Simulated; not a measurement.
# Ti3AlC: how settings move the results, part 2 of 3

This session on Ti3AlC sets out to relax the cell with several choices of functional.

DFT PBE, scalar-relativistic, plane waves, PAW for the base; runs at other levels say so in their headings and inputs. The steps go on from the part before. Steps at another level of theory say so in their titles or inputs.

## Step 4: Relaxing with functional PBEsol

input.yaml reads:

```yaml
crystal:
  lattice:
    - [4.16993733, 0.0, 0.0]
    - [0.0, 4.16993733, 0.0]
    - [0.0, 0.0, 4.16993733]
  atoms:
    - { symbol: Ti, position: [0.5, 0.5, 0.0] }
    - { symbol: Ti, position: [0.5, 0.0, 0.5] }
    - { symbol: Ti, position: [0.0, 0.5, 0.5] }
    - { symbol: Al, position: [0.0, 0.0, 0.0] }
    - { symbol: C, position: [0.5, 0.5, 0.5] }
basis:
  ecutwfc: 420
kpoints:
  mp_grid: { grid: [8, 8, 8] }
hamiltonian:
  xc: pbesol
scf:
  occupations: { method: gaussian, width: 0.1 }
output:
  forces: true
  stress: true
  eigenvalues: true
relax:
  adjacent_minimum: "off"
  f_tol: 0.01
  max_steps: 60
  cell: { stress_tol: 0.05 }
```

On the command line:

```
> dft run input.yaml --threads 1 --pin off --max-ram 2560MiB --backend cpu --events-out ev --progress --plain --runs-dir out
```

What it wrote:

```text
Warning: RAYON_NUM_THREADS=1 ignored (pool sized by the plan → 1); use --threads N
Engine: dft, x86_64-unknown-linux-gnu
Pseudopotentials: kind: paw
Pseudopotential: Ti, paw, valence charge 12, recommended cutoff 420 eV (normal), Ti.paw
Pseudopotential: Al, paw, valence charge 3, recommended cutoff 420 eV (normal), Al.paw
Pseudopotential: C, paw, valence charge 4, recommended cutoff 420 eV (normal), C.paw
Functional definition: PBEsol
  exchange = pbesol_x
  correlation = pbesol_c
Crystal: 5 atoms, lattice volume = 72.508 Å³
Basis set: ecut = 420 eV, 1365 PW (Γ), exchange–correlation on 60×60×60 points (8 copies of the dense FFT grid, shifted against one another)
Bands: 27, of which v1, the nominal top of the filled ones, is band 22 counted from 1 (21 counted from 0)
Symmetry: 48 space group operations
Space group: Pm-3m (ITA 221), of the structure as read, at distance tolerance 4.2e-5 Å
k-points: 35 of 512
Non-local potential: Ti, projectors of the file, l = 0: 3, l = 1: 2, l = 2: 3, l = 3: 1
Non-local potential: Al, projectors of the file, l = 0: 2, l = 1: 2, l = 2: 1
Non-local potential: C, projectors of the file, l = 0: 2, l = 1: 2, l = 2: 1
PAW form: soft (Blöchl's): semilocal exchange-correlation on the pseudo side does not see the compensation charge
PAW frozen core: Ti, regenerated for the run's functional, and the local potential with it (the file was generated under x = pbe(κ = 0.804, μ = 0.2195149727645171), c = pbe(β = 0.06672455060314922))
PAW frozen core: Al, regenerated for the run's functional, and the local potential with it (the file was generated under x = pbe(κ = 0.804, μ = 0.2195149727645171), c = pbe(β = 0.06672455060314922))
PAW frozen core: C, regenerated for the run's functional, and the local potential with it (the file was generated under x = pbe(κ = 0.804, μ = 0.2195149727645171), c = pbe(β = 0.06672455060314922))
PAW one-centre angular grid: Ti, 590 points (default); XC on 64 Gauss nodes
PAW one-centre angular grid: Al, 110 points (default); XC on 64 Gauss nodes
PAW one-centre angular grid: C, 110 points (default); XC on 64 Gauss nodes
Initial density: superposition of atomic densities (neutral atoms: chi_scale 0, normalization atom), corrected by the library's trained network
Initial wavefunctions: pseudopotential atomic-orbital guess
Functional: x = pbesol(κ = 0.804, μ = 0.12345679012345678), c = pbesol(β = 0.046)
SCF iter   1: F=—  HF=-8196.146358 eV  |F-HF|=—  |Δ(HF+E_count)|=         —  Δρ=9.17e-3  dr2=9.44e-2  ethr=1.77e-3  ⟨swp⟩=4.8  Hψ=3930  notcnv=0
preconditioner: auto → Kerker (q_TF=auto, 2.501 Å⁻¹)  [metal: Δε(μ)=0.011 eV  Ē_g=4.628 eV  σ=0.100 eV  W_gap=0.06  n_scr=18 (ndim 8)  ℏωp=19.0 eV  f_vac=0.000  D(μ)=3.03/eV (n_scr^D=26)]
SCF iter   2: F=—  HF=-8196.126823 eV  |F-HF|=—  |Δ(HF+E_count)|=   1.95e-2  Δρ=3.56e-3  dr2=1.42e-2  ethr=2.20e-4  ⟨swp⟩=2.0  Hψ=1375  notcnv=0
SCF iter   3: F=—  HF=-8196.123514 eV  |F-HF|=—  |Δ(HF+E_count)|=   3.31e-3  Δρ=6.96e-4  dr2=3.27e-4  ethr=3.30e-5  ⟨swp⟩=2.0  Hψ=1201  notcnv=0
SCF iter   4: F=—  HF=-8196.123459 eV  |F-HF|=—  |Δ(HF+E_count)|=   5.48e-5  Δρ=2.80e-4  dr2=4.28e-5  ethr=7.60e-7  ⟨swp⟩=2.2  Hψ=1198  notcnv=0
SCF iter   5: F=—  HF=-8196.123299 eV  |F-HF|=—  |Δ(HF+E_count)|=   1.60e-4  Δρ=4.62e-5  dr2=1.80e-6  ethr=9.96e-8  ⟨swp⟩=2.0  Hψ=1256  notcnv=0
SCF iter   6: F=-8196.123299 eV  HF=-8196.123299 eV  |F-HF|=3.46e-8  |Δ(HF+E_count)|=   1.47e-7  Δρ=9.87e-6  dr2=7.50e-8  ethr=2.33e-10  ⟨swp⟩=5.6  Hψ=3819  notcnv=0
SCF 1 converged in 6 iterations: F = -8196.123299 eV  dr2 = 7.50e-8
relax step   1: F+E_penalty+E_count = -8196.12329920 eV  Δ(F+E_penalty+E_count) = +0.000e0 eV  max|allowed force component| = 2.888e-29 eV/Å  Δτ_max = 0.0000 Å  P = -3.316 GPa  Ω = 72.508 Å³  (6 SCF iters, dr2 threshold 1.00e-7 eV, accepted)
Crystal: 5 atoms, lattice volume = 70.734 Å³
Basis set: ecut = 420 eV, 1357 PW (Γ), exchange–correlation on 60×60×60 points (8 copies of the dense FFT grid, shifted against one another)
Initial density: handed on by an earlier stage of this run
Initial wavefunctions: those handed on with the density
iter 1 solved again at ethr=4.78e-5 eV; its pass at ethr=3.10e-3 eV (dr2=2.06e-2 eV) is discarded
SCF iter   1: F=—  HF=-8196.144619 eV  |F-HF|=—  |Δ(HF+E_count)|=         —  Δρ=4.22e-3  dr2=2.16e-2  ethr=4.78e-5  ⟨swp⟩=1.0  Hψ=5083  notcnv=0
preconditioner: auto → Kerker (q_TF=auto, 2.511 Å⁻¹)  [metal: Δε(μ)=0.014 eV  Ē_g=4.788 eV  σ=0.100 eV  W_gap=0.08  n_scr=18 (ndim 8)  ℏωp=19.2 eV  f_vac=0.000  D(μ)=3.00/eV (n_scr^D=26)]
SCF iter   2: F=—  HF=-8196.140489 eV  |F-HF|=—  |Δ(HF+E_count)|=   4.13e-3  Δρ=1.22e-3  dr2=2.57e-3  ethr=4.78e-5  ⟨swp⟩=2.0  Hψ=1162  notcnv=0
SCF iter   3: F=—  HF=-8196.139974 eV  |F-HF|=—  |Δ(HF+E_count)|=   5.16e-4  Δρ=3.88e-4  dr2=2.61e-4  ethr=5.97e-6  ⟨swp⟩=2.0  Hψ=1172  notcnv=0
SCF iter   4: F=—  HF=-8196.139782 eV  |F-HF|=—  |Δ(HF+E_count)|=   1.92e-4  Δρ=1.44e-4  dr2=2.55e-5  ethr=6.07e-7  ⟨swp⟩=2.0  Hψ=1202  notcnv=0
SCF iter   5: F=—  HF=-8196.139773 eV  |F-HF|=—  |Δ(HF+E_count)|=   8.87e-6  Δρ=3.48e-5  dr2=7.60e-7  ethr=5.93e-8  ⟨swp⟩=2.0  Hψ=1268  notcnv=0
SCF iter   6: F=-8196.139773 eV  HF=-8196.139773 eV  |F-HF|=5.75e-9  |Δ(HF+E_count)|=   1.11e-7  Δρ=4.19e-6  dr2=1.31e-8  ethr=1.16e-9  ⟨swp⟩=5.8  Hψ=3776  notcnv=0
SCF 2 converged in 6 iterations: F = -8196.139773 eV  dr2 = 1.31e-8
relax step   2: F+E_penalty+E_count = -8196.13977270 eV  Δ(F+E_penalty+E_count) = -1.647e-2 eV  max|allowed force component| = 1.381e-29 eV/Å  Δτ_max = 0.0000 Å  P = +0.603 GPa  Ω = 70.734 Å³  energy of the carried Pulay correction = +9.995e-4 eV  (6 SCF iters, dr2 threshold 5.00e-7 eV, accepted)
Crystal: 5 atoms, lattice volume = 71.001 Å³
iter 1 solved again at ethr=1.24e-6 eV; its pass at ethr=3.10e-3 eV (dr2=5.34e-4 eV) is discarded
SCF iter   1: F=—  HF=-8196.140350 eV  |F-HF|=—  |Δ(HF+E_count)|=         —  Δρ=6.51e-4  dr2=5.18e-4  ethr=1.24e-6  ⟨swp⟩=2.3  Hψ=5197  notcnv=0
preconditioner: auto → Kerker (q_TF=auto, 2.510 Å⁻¹)  [metal: Δε(μ)=0.013 eV  Ē_g=4.737 eV  σ=0.100 eV  W_gap=0.07  n_scr=18 (ndim 8)  ℏωp=19.2 eV  f_vac=0.000  D(μ)=3.01/eV (n_scr^D=26)]
SCF iter   2: F=—  HF=-8196.140257 eV  |F-HF|=—  |Δ(HF+E_count)|=   9.26e-5  Δρ=1.92e-4  dr2=6.30e-5  ethr=1.21e-6  ⟨swp⟩=2.0  Hψ=1162  notcnv=0
SCF iter   3: F=—  HF=-8196.140107 eV  |F-HF|=—  |Δ(HF+E_count)|=   1.50e-4  Δρ=5.90e-5  dr2=6.11e-6  ethr=1.46e-7  ⟨swp⟩=2.0  Hψ=1171  notcnv=0
SCF iter   4: F=—  HF=-8196.140106 eV  |F-HF|=—  |Δ(HF+E_count)|=   1.58e-6  Δρ=2.62e-5  dr2=8.14e-7  ethr=1.42e-8  ⟨swp⟩=2.0  Hψ=1177  notcnv=0
iter 5 did not close the SCF: its close was put off for the readings that it lacked (scf_convergence_deferred on its scf_iter line)
SCF iter   5: F=-8196.140106 eV  HF=-8196.140106 eV  |F-HF|=1.28e-8  |Δ(HF+E_count)|=   2.81e-7  Δρ=6.22e-6  dr2=2.35e-8  ethr=1.89e-9  ⟨swp⟩=2.0  Hψ=1278  notcnv=0
SCF iter   6: F=-8196.140106 eV  HF=-8196.140106 eV  |F-HF|=1.11e-10  |Δ(HF+E_count)|=   2.90e-9  Δρ=6.76e-7  dr2=2.90e-10  ethr=5.46e-11  ⟨swp⟩=1.0  Hψ=2862  notcnv=0
SCF 3 converged in 6 iterations: F = -8196.140106 eV  dr2 = 2.90e-10
relax step   3: F+E_penalty+E_count = -8196.14010557 eV  Δ(F+E_penalty+E_count) = -3.329e-4 eV  max|allowed force component| = 2.427e-29 eV/Å  Δτ_max = 0.0000 Å  P = -0.019 GPa  Ω = 71.001 Å³  energy of the carried Pulay correction = +8.474e-4 eV  (6 SCF iters, dr2 threshold 5.00e-7 eV, accepted)
Initial wavefunctions: pseudopotential atomic-orbital guess (no wavefunctions were taken with the density)
iter 1 solved again at ethr=8.51e-9 eV; its pass at ethr=3.10e-3 eV (dr2=3.66e-6 eV) is discarded
SCF iter   1: F=—  HF=-8196.139442 eV  |F-HF|=—  |Δ(HF+E_count)|=         —  Δρ=4.37e-5  dr2=2.31e-7  ethr=8.51e-9  ⟨swp⟩=3.4  Hψ=6700  notcnv=0
preconditioner: auto → Kerker (q_TF=auto, 2.510 Å⁻¹)  [metal: Δε(μ)=0.013 eV  Ē_g=4.742 eV  σ=0.100 eV  W_gap=0.07  n_scr=18 (ndim 8)  ℏωp=19.2 eV  f_vac=0.000  D(μ)=3.01/eV (n_scr^D=26)]
SCF iter   2: F=—  HF=-8196.139311 eV  |F-HF|=—  |Δ(HF+E_count)|=   1.32e-4  Δρ=2.36e-5  dr2=5.42e-8  ethr=5.38e-10  ⟨swp⟩=2.0  Hψ=1573  notcnv=0
SCF iter   3: F=—  HF=-8196.139311 eV  |F-HF|=—  |Δ(HF+E_count)|=   6.28e-8  Δρ=2.80e-6  dr2=1.18e-9  ethr=1.26e-10  ⟨swp⟩=2.0  Hψ=1139  notcnv=0
iter 4 did not close the SCF: its close was put off for the readings that it lacked (scf_convergence_deferred on its scf_iter line)
SCF iter   4: F=-8196.139311 eV  HF=-8196.139311 eV  |F-HF|=7.28e-12  |Δ(HF+E_count)|=  5.31e-10  Δρ=4.21e-7  dr2=4.70e-11  ethr=2.75e-12  ⟨swp⟩=3.0  Hψ=1734  notcnv=0
iter 5 did not close the SCF: its close was put off for the readings that it lacked (scf_convergence_deferred on its scf_iter line)
SCF iter   5: F=-8196.139311 eV  HF=-8196.139311 eV  |F-HF|=3.64e-12  |Δ(HF+E_count)|=  1.27e-11  Δρ=8.80e-8  dr2=5.14e-12  ethr=1.00e-12  ⟨swp⟩=1.0  Hψ=947  notcnv=0
iter 6 did not close the SCF: its close was put off for the readings that it lacked (scf_convergence_deferred on its scf_iter line)
SCF iter   6: F=-8196.139311 eV  HF=-8196.139311 eV  |F-HF|=0.00e0  |Δ(HF+E_count)|=  3.64e-12  Δρ=4.06e-8  dr2=1.05e-12  ethr=1.00e-12  ⟨swp⟩=1.0  Hψ=945  notcnv=0
iter 7 did not close the SCF: its close was put off for the readings that it lacked (scf_convergence_deferred on its scf_iter line)
SCF iter   7: F=-8196.139311 eV  HF=-8196.139311 eV  |F-HF|=0.00e0  |Δ(HF+E_count)|=  1.82e-12  Δρ=9.62e-9  dr2=5.43e-14  ethr=1.00e-12  ⟨swp⟩=1.0  Hψ=945  notcnv=0
SCF iter   8: F=-8196.139311 eV  HF=-8196.139311 eV  |F-HF|=1.82e-12  |Δ(HF+E_count)|=  1.82e-12  Δρ=6.18e-9  dr2=2.97e-14  ethr=1.00e-12  ⟨swp⟩=1.9  Hψ=2144  notcnv=0
SCF 4 converged in 8 iterations: F = -8196.139311 eV  dr2 = 2.97e-14
relax step   4: F+E_penalty+E_count = -8196.13931074 eV  Δ(F+E_penalty+E_count) = +7.948e-4 eV  max|allowed force component| = 4.828e-29 eV/Å  Δτ_max = 0.0000 Å  P = -0.034 GPa  Ω = 71.001 Å³  stress off target by 3.36e-2 GPa  SCF on the basis re-selected at this cell (its energy is not comparable with the rows above)  (8 SCF iters)
basis re-selected at this cell: Δ(F+E_penalty+E_count) = +7.948e-4 eV, ΔP = -0.014 GPa vs the last step (what re-selecting the basis moved, of the pressure what is left beyond the Pulay correction that the steps carried, after the strain that the cell walked since its last selection, with what the two solves' SCF thresholds leave and, on support functions, any second-order correction that the steps lacked; it is no measure of the basis error at this ecutwfc). This SCF's stress stands 3.36e-2 GPa from its target on what of the cell is left free (relax.cell.stress_tol is 5.00e-2 GPa) and its largest allowed force component is 4.83e-29 eV/Å (relax.f_tol is 1.00e-2 eV/Å): within both
SCF converged after 8 iterations
Free energy (F): -8196.139311 eV
Harris-Foulkes:  -8196.139311 eV  (|F-HF|=1.82e-12)
Internal energy: -8196.124275 eV  (E = F + TS)
E sigma→0 (E₀):  -8196.131793 eV
Entropy (-TS):   -0.015035 eV (-3.007 meV/atom)
Fermi energy:    12.570924 eV
--- Per-component energies (eV) ---
  E_band       = -461.767862
  E_kinetic    = 933.568577
  E_local      = -3051.738523  (includes V_loc(G=0)·N_el)
  E_nonlocal   = 63.207072
  E_hartree    = 1285.499722
  E_xc         = -380.292628
  E_vxc        = -457.127090  (∫ρ·V_xc dr)
  E_paw        = -3616.919749  (= ΣΔE_a)
  E_vpaw       = -520.677655  (= ΣTr[D̂ρ^β])
  E_aug_tail   = 0.000309  (compensation charges beyond the density's cutoff)
  E_ewald      = -3429.907449
  E_core_change = 0.458392  (= ΣΔE_core)
  E_smearing   = -0.015035  (= −TS)
  E_closure    = -0.000000  (closes the sum)
  Σ components = -8196.139311   (vs F -8196.139311, Δ=0.00e0)
--- Forces (eV/Å), atoms counted from 1 ---
  atom   1  Ti    -0.00000000     0.00000000     0.00000000
  atom   2  Ti    -0.00000000     0.00000000     0.00000000
  atom   3  Ti     0.00000000     0.00000000     0.00000000
  atom   4  Al    -0.00000000     0.00000000    -0.00000000
  atom   5  C     -0.00000000     0.00000000     0.00000000
  max |Σ_I F_I| component: 1.37e-28 eV/Å
--- Stress (GPa, compression-positive) ---
       -0.033582       0.000000       0.000000
        0.000000      -0.033582       0.000000
        0.000000       0.000000      -0.033582
  P = ⅓ Tr σ = -0.0336 GPa (-0.336 kbar)
--- Band table (eV; the first three rows and the last of 35) ---
  k-point 0: bands = ["-44.0619", "-43.9377", "-43.9377", "-20.6375", "-20.6375", "-20.6375", "-20.3511", "-20.3511", "-20.3511", "-20.1738", "-20.1738", "-20.1738", "0.6849", "5.5713", "10.6828", "10.6828", "10.6828", "10.7319", "10.7319", "11.0052", "11.0052", "11.0052", "13.9987", "13.9987", "13.9987", "14.7679", "14.7679"]
  k-point 1: bands = ["-44.0578", "-43.9419", "-43.9376", "-20.6274", "-20.6274", "-20.6222", "-20.3542", "-20.3542", "-20.3523", "-20.1936", "-20.1811", "-20.1811", "0.7934", "5.6718", "9.9891", "10.4926", "10.4926", "10.8672", "10.9364", "11.0613", "11.0931", "11.0931", "13.9072", "13.9137", "13.9212", "13.9212", "14.7743"]
  k-point 2: bands = ["-44.0461", "-43.9535", "-43.9375", "-20.6002", "-20.6002", "-20.5778", "-20.3645", "-20.3645", "-20.3554", "-20.2488", "-20.1986", "-20.1986", "1.0795", "5.9234", "9.1165", "10.2163", "10.2163", "10.5388", "11.1135", "11.1135", "11.2122", "11.2417", "13.3415", "13.6719", "13.9305", "13.9305", "14.7770"]
  k-point 34: bands = ["-43.9784", "-43.9784", "-43.9784", "-20.8754", "-20.5868", "-20.5868", "-20.5868", "-20.2079", "-20.2079", "-20.2079", "-20.1450", "-20.1450", "3.4572", "7.2125", "7.2125", "7.2125", "7.3783", "11.0712", "11.0712", "11.0712", "12.6495", "12.6495", "12.6495", "13.0416", "13.0416", "13.0416", "14.4993"]
--- Relaxed structure (3 steps of the walk, 3 accepted, 1 SCFs on fresh bases) ---
  F+E_penalty+E_count = -8196.13931074 eV   max|allowed force component| = 4.828e-29 eV/Å   (the final SCF, on the basis selected at the relaxed cell)
  cell:  # Å, volume = 71.0009 Å³
    - [4.140835097933041, -1.2438297557500897e-34, -1.925929944387236e-34]
    - [-1.2438297557500897e-34, 4.140835097933041, 0.0]
    - [-1.925929944387236e-34, 0.0, 4.140835097933041]
  atoms:
    - { symbol: Ti, position: [0.49999999999999994, 0.49999999999999994, -1.6838669344970218e-37] }
    - { symbol: Ti, position: [0.49999999999999994, -3.1271814496261557e-37, 0.49999999999999994] }
    - { symbol: Ti, position: [-5.29215322248947e-37, 0.49999999999999994, 0.49999999999999994] }
    - { symbol: Al, position: [-4.811048394286445e-38, 4.811048384417226e-38, 4.329943545849485e-37] }
    - { symbol: C, position: [0.49999999999999994, 0.49999999999999994, 0.49999999999999994] }
```

Run time: 29 s. Hardware: 1 thread of Intel Xeon at 2.70GHz, shared host; peak memory 0.41 GiB.

Relaxation path:

| step | energy from step 1 (eV/cell) | largest force component (eV/Å) | pressure (GPa) | volume (Å³) |
| --- | --- | --- | --- | --- |
| 1 | 0.0000 | 0.0000 | -3.32 | 72.51 |
| 2 | -0.0165 | 0.0000 | 0.60 | 70.73 |
| 3 | -0.0168 | 0.0000 | -0.02 | 71.00 |
| 4 | -0.0160 | 0.0000 | -0.03 | 71.00 |

Step 1 is the start. Step 4 repeats the geometry before it on a plane-wave basis chosen anew for that cell, so its energy need not be comparable with the rows above.

|  | before | after | change |
| --- | --- | --- | --- |
| a (Å) | 4.170 | 4.141 | -0.7 % |
| b (Å) | 4.170 | 4.141 | -0.7 % |
| c (Å) | 4.170 | 4.141 | -0.7 % |
| volume (Å³/atom) | 14.50 | 14.20 | -2.1 % |
| shortest distance (Å) | 2.085 | 2.070 | -0.7 % |
| space group (0.01 Å) | Pm-3m | Pm-3m | same |

The run keeps the 48 symmetry operations of the start, so it could not have lowered the symmetry.

Read-out: -1639.2264 eV/atom at zero smearing, volume 14.20 Å³/atom and no gap on the mesh.

(Part 2 of 3 ends here.)
